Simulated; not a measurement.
The system is MnPt3.

```
CELL_PARAMETERS angstrom
3.90000 0.00000 0.00000
0.00000 3.90000 0.00000
0.00000 0.00000 3.90000
ATOMIC_POSITIONS crystal
Pt 0.50000 0.50000 0.00000
Pt 0.50000 0.00000 0.50000
Pt 0.00000 0.50000 0.50000
Mn 0.00000 0.00000 0.00000
```

Base run:

| Item | Value |
| --- | --- |
| Program | unnamed code |
| Functional | PBEsol |
| Potentials or basis | built-in PAW |
| Cutoff | 420 eV (not typed: the program's choice for these potentials) |
| k mesh | 6 × 6 × 6 |
| Occupations | fermi-dirac, width 0.05 eV |
| Spin | collinear spin, ferromagnetic start |
| Starting moments | [0.0, 0.0, 0.0, 4.0] μB |
| Fixed moment | 4 μB |

Its results: pressure -4.7 GPa; site moments Pt +0.08; Mn +3.73 μB.

After a change of settings the same cell gave: pressure -8.2 GPa; site moments Pt -0.28; Mn +2.87 μB. Which change was it?
A. fixed moment from 4 μB to 3 μB; moments at the start from [0.0, 0.0, 0.0, 4.0] to [0.0, 0.0, 0.0, 3.0]
B. fixed moment from 4 μB to 2 μB; moments at the start from [0.0, 0.0, 0.0, 4.0] to [0.0, 0.0, 0.0, 2.0]
C. fixed moment from 4 μB to 5 μB; moments at the start from [0.0, 0.0, 0.0, 4.0] to [0.0, 0.0, 0.0, 5.0]
D. fixed moment from 4 μB to 8 μB; moments at the start from [0.0, 0.0, 0.0, 4.0] to [0.0, 0.0, 0.0, 8.0]

B.

Caveats: the total moment is fixed, so each spin has its own Fermi level; the PAW data sets come from PBE, with cores solved anew for the run's functional, which leaves a small shift of forces and pressure; the thresholds are loose for stress.

Timing: 7 timed runs behind this (PBEsol single point; inputs of 4 atoms) needed 8.2 to 15 s of wall time each (median 9.2 s), on 2 threads of Intel Xeon at 2.5 GHz (Skylake/Cascade Lake). Launch command: `dft run input.yaml --threads 2 --pin off --max-ram 5632MiB --backend cpu --events-out ev --progress --plain --runs-dir out`. The hosts were shared with other jobs. The program was a development build.
